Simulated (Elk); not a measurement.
## EuO under changes of volume

One of the cells (17.013 Å³/atom); the others are scaled copies at fixed shape and fractional positions:

```
CELL_PARAMETERS angstrom
0.00000 2.57195 2.57195
2.57195 0.00000 2.57195
2.57195 2.57195 0.00000
ATOMIC_POSITIONS crystal
Eu 0.00000 0.00000 0.00000
O 0.50000 0.50000 0.50000
```

```yaml
Program: Elk 11.2.3 (patched build)
Functional: PBE
Potentials_or_basis: APW+lo converged
rgkmax: 10
k_mesh: 9 × 9 × 9
Occupations: fermi-dirac, width 0.05 eV
Spin: collinear spin, ferromagnetic start
Seed_fields_in_the_spheres: "[7.0, 0.0] a.u."
```

```csv
volume (Å³/atom),energy over the lowest point (meV/atom),moment (μB per cell)
15.992,0.16,6.97
16.333,0.00,6.98
16.673,3.91,6.98
17.013,11.64,6.99
17.354,22.51,6.99
17.694,?,?
18.034,52.73,7.00
```

Problem. What does the run at 17.694 Å³/atom give?

Solution. Energy over the lowest point 36.45 meV/atom; moment 6.99 μB per cell.

Worked out: A Birch-Murnaghan fit of order 3 (a polynomial in V^(-2/3)) to the other rows has its minimum at 16.17 Å³/atom with B0 = V·E''(V) = 98 GPa and B' = 4.6. It gives 36.34 meV/atom at 17.694 Å³/atom, against the run's 36.45. A straight line through the other rows of the moment, of slope 0.0139 μB per Å³/atom, gives 7.00 μB, against the run's 6.99.

Energies are extrapolated to zero smearing.

Caveats: no other magnetic states were tried; a cell with one magnetic atom can't hold antiferromagnetic order, which such compounds often take; without U or exact exchange the f levels are misplaced, which can close gaps and shift moments and volumes.

Run times: 7 timed runs behind this (PBE equation of state; inputs of 2 atoms) took 70 to 79 s of wall time each (median 76 s), on 4 threads of Arm Neoverse V2. Launch command: `OMP_NUM_THREADS=4 elk`. The hosts were shared, so the times are rough.
